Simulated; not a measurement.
Crystal: TaS2.

```
Ta S
1.0
     3.33852    0.00000    0.00000
    -1.66926    2.89124    0.00000
     0.00000    0.00000   12.55107
Ta S
2 4
Direct
  0.00000 0.00000 0.75000
  0.00000 0.00000 0.25000
  0.33333 0.66667 0.37347
  0.66667 0.33333 0.87347
  0.66667 0.33333 0.62653
  0.33333 0.66667 0.12653
```

The cell is a database's computed one.

```yaml
Program: an electronic-structure code
Task: relaxation of cell and atoms
Functional: PBE
Dispersion: D3(BJ)
Potentials_or_basis: built-in PAW
Cutoff: "420 eV (not typed: the program's choice for these potentials)"
k_mesh: 9 × 9 × 3
Occupations: fermi-dirac, width 0.05 eV
Spin: no spin polarisation
```

At the start: volume 20.19 Å³/atom.

Problem. Where does the relaxation end?

Solution. It ends after 7 steps and the volume is 18.44 Å³/atom (-8.7 %); space group P6_3/mmc (No. 194, to 0.05 Å).

The path:
```tsv
step	energy change (eV)	largest force (eV/Å)	volume (Å³)
1	0.0000	0.2068	121.15
2	-0.0678	0.0191	116.06
3	-0.0943	0.0220	112.64
4	-0.0996	0.0264	109.92
5	-0.1003	0.0267	110.53
6	-0.1004	0.0007	110.64
7	-0.0993	0.0010	110.64
```

Final structure:
```
CELL_PARAMETERS angstrom
3.30074 0.00000 0.00000
-1.65037 2.85853 0.00000
0.00000 0.00000 11.72674
ATOMIC_POSITIONS crystal
Ta 0.00000 0.00000 0.75000
Ta 0.00000 0.00000 0.25000
S 0.33333 0.66667 0.38351
S 0.66667 0.33333 0.88351
S 0.66667 0.33333 0.61649
S 0.33333 0.66667 0.11649
```

Caveat: the plane-wave basis is chosen anew once the cell has moved, so the energies of steps on either side of that aren't comparable.

The PBE+D3(BJ) cell relaxation behind this (6 atoms in its input) needed 51 s on 2 threads of Intel Xeon at 2.5 GHz (Skylake/Cascade Lake), with a peak memory of 0.45 GiB. Launch command: `dft run input.yaml --threads 2 --pin off --max-ram 5632MiB --backend cpu --events-out ev --progress --plain --runs-dir out`. The host was shared, so the time is rough. The program was a development build.
